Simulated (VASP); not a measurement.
Write the native input for VASP 6.6.1 that does the following.

```yaml
Task: single point
Functional: PBE
Dispersion: D3(BJ)
Potentials_or_basis: VASP PAW PBE potentials, release 64 (Si, O)
Cutoff: 520 eV
k_mesh: 6 × 6 × 4
Occupations: gaussian, width 0.02 eV
Spin: no spin polarisation
Dipole_correction: no
Further_INCAR_settings: ALGO = Normal; EDIFF = 1e-06; NBANDS = 34
```

The structure of SiO2 lies in POSCAR:

```
SiO2
1.0
    4.9190126791     -0.0000000029      0.0000000000
   -2.4595063370      4.2599899431      0.0000000000
    0.0000000000      0.0000000000      5.4245316590
Si O
3 6
Direct
    0.5334724249      0.5334724249      0.0000000000
    0.0000000000      0.4665275751      0.6666666667
    0.4665275751      0.0000000000      0.3333333333
    0.2732852316      0.4103036999      0.7803035772
    0.5896963001      0.8629815317      0.1136369105
    0.1370184683      0.7267147684      0.4469702439
    0.4103036999      0.2732852316      0.2196964228
    0.7267147684      0.1370184683      0.5530297561
    0.8629815317      0.5896963001      0.8863630895
```

The cell comes from a database or a generator and needn't be the stable form of this composition.

The input as run:

INCAR

```
SYSTEM = SiO2
PREC = Accurate
ENCUT = 520
EDIFF = 1E-6
ISMEAR = 0
SIGMA = 0.02
LREAL = .False.
LASPH = .True.
NELM = 100
ALGO = Normal
ISIF = 2
LWAVE = .False.
LCHARG = .False.
GGA = PE
IVDW = 12
NBANDS = 34
```

KPOINTS

```
Automatic mesh
0
Gamma
  6 6 4
  0 0 0
```

Potentials or basis: VASP PAW PBE potentials, release 64 (Si, O).

Run with:

```sh
$ cat potpaw_PBE.64/Si/POTCAR potpaw_PBE.64/O/POTCAR > POTCAR
$ mpirun -np 1 vasp_std > vasp.out
```

Results of the run:

```json
{
 "Pressure": "0.1 GPa",
 "Largest force": "0.017 eV/Å",
 "Band gap on the k mesh": "5.83 eV, indirect (least direct gap 6.11 eV)",
 "Dispersion energy per atom": "-0.142 eV"
}
```

Run time: 71 s on 1 thread of Intel(R) Xeon(R) Platinum 8259CL CPU @ 2.50GHz (Skylake/Cascade Lake), with other jobs on the host, peak memory 0.26 GiB.
